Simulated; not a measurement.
**Band structure of NbPd3**

```xyz
4
Lattice="-1.9583 1.9583 4.0180 1.9583 -1.9583 4.0180 1.9583 1.9583 -4.0180" Properties=species:S:1:pos:R:3 pbc="T T T"
Nb    0.0000    0.0000    0.0000
Pd    0.0000    0.0000    4.0180
Pd    0.0000    1.9583    2.0090
Pd    1.9583    0.0000    2.0090
```

Atoms are numbered in the order listed.

The cell is the one relaxed in the Materials Project (mp-1135), not relaxed further here; entries there can be hypothetical.

Spin polarisation is left out, and whether a magnetic state lies lower isn't shown here.

These are results of DFT, LDA, all-electron LAPW, scalar-relativistic, not measurements.

Numerical set-up: a Γ-centred 12×12×12 k mesh, Fermi–Dirac smearing of 0.05 eV, basis error target 1 meV/atom, no spin polarisation.

Points in fractions of the reciprocal vectors of this cell: Γ (0, 0, 0), X (0, 0, 0.5), P (0.25, 0.25, 0.25), N (0, 0.5, 0), M (0.5, 0.5, -0.5), S (0.309, 0.691, -0.309), S0 (-0.309, 0.309, 0.309). The path joins them by straight lines in the order Γ–X–P–N–Γ–M–S–S0–Γ; legs that retrace an earlier one aren't tabulated. Energies are in eV from the Fermi level.

(1) Is there a gap?

(2) List the levels between -20 and 9 eV at the symmetry points.

## Answers

(1) none: with an odd electron count and no spin polarisation the bands can't all be full, a metal in this set-up (spin order or a larger cell could open a gap).

(2) 
Γ: -7.63, -5.89, -5.55, -4.84 (×2), -3.93 (×2), -3.69 (×2), -3.36, -2.71 (×2), -2.21, -2.00, -1.44, -0.37, 0.63, 1.08, 1.30 (×2), 2.51, 2.85, 8.27 (×2), 8.65
X: -5.77, -5.74, -4.44, -4.18, -4.08, -3.78, -3.66, -3.60, -3.36, -3.33, -2.89, -2.58, -2.52, -2.02, -1.70, -1.09, 0.48, 0.64, 0.82, 1.22, 1.59, 1.62, 1.70, 4.35, 7.90, 8.18
P: -5.34, -5.31 (×2), -5.27, -3.75 (×2), -3.36, -3.32, -3.25, -2.89 (×2), -2.39, -2.02 (×2), -1.74, -1.38, -1.37, 0.84 (×2), 1.46 (×2), 1.54, 3.52, 3.57, 8.88 (×2)
N: -4.98, -4.79, -4.56, -4.40, -4.21, -4.01, -3.97, -3.89, -3.83, -3.54, -3.42, -2.69, -2.39, -2.17, -2.10, -1.15, -1.05, -0.49, -0.10, 0.96, 1.65, 2.14, 4.39, 6.53
M: -6.02, -5.80, -5.53 (×2), -5.48, -5.43, -4.70, -4.40, -2.70, -2.25 (×2), -1.97, -1.41 (×2), -1.32, -1.04, -0.37, 1.52, 1.86, 2.05 (×2), 2.73, 2.98 (×2)
S: -5.28, -4.94, -4.88, -4.55, -4.47, -4.40, -4.09, -3.94, -3.54, -3.22, -2.84, -2.40, -2.17, -2.14, -1.51 (×2), -1.07, -0.57, 0.24, 1.22, 1.84, 2.24, 2.50, 7.45
S0: -5.28, -4.94, -4.88, -4.55, -4.47, -4.40, -4.09, -3.94, -3.54, -3.22, -2.84, -2.40, -2.17, -2.14, -1.51 (×2), -1.07, -0.57, 0.24, 1.22, 1.84, 2.24, 2.50, 7.45

Time and hardware: the run behind this (4 atoms in its input) needed 6.1 min of wall time on one thread (processor not recorded). The program was a development build.
